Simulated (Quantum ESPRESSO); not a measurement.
Here is a Quantum ESPRESSO 7.5 calculation.

The input pw.in:

```
&CONTROL
  calculation = 'scf'
  prefix = 'pwscf'
  outdir = './tmp'
  pseudo_dir = './pseudo'
  tprnfor = .true.
  tstress = .true.
  disk_io = 'nowf'
/
&SYSTEM
  ibrav = 0
  nat = 2
  ntyp = 2
  ecutwfc = 60
  ecutrho = 440
  nbnd = 20
  occupations = 'smearing'
  smearing = 'fd'
  degauss = 0.00367493
/
&ELECTRONS
  conv_thr = 4d-10
  electron_maxstep = 120
  mixing_beta = 0.5
/
ATOMIC_SPECIES
Hg   200.5920 Hg_ONCV_PBE-1.0.oncvpsp.upf
S     32.0600 s_pbe_v1.4.uspp.F.UPF
CELL_PARAMETERS angstrom
   0.0000000000    2.7907650000    2.7907650000
   2.7907650000    0.0000000000    2.7907650000
   2.7907650000    2.7907650000    0.0000000000
ATOMIC_POSITIONS crystal
Hg    -0.0129160000    0.0057010000    0.0006570000
S      0.5042100000    0.4931330000    0.5037080000
K_POINTS automatic
8 8 8 0 0 0
```

Potentials or basis: SSSP 1.3 efficiency PBE.

Run with:

```sh
$ OMP_NUM_THREADS=1 pw.x -in pw.in > pw.out
```

(1) What does it give for the largest force?

(2) Predict the band gap on the k mesh.

(3) Estimate the pressure.

Answers

(1) 0.094 eV/Å.

(2) none (metal or under the smearing width).

(3) -0.8 GPa.

Timing: a run of the PBE single point behind this (2 atoms in its input) took 4.2 min of wall time on one thread of Arm Neoverse V1. The host was shared with other jobs.
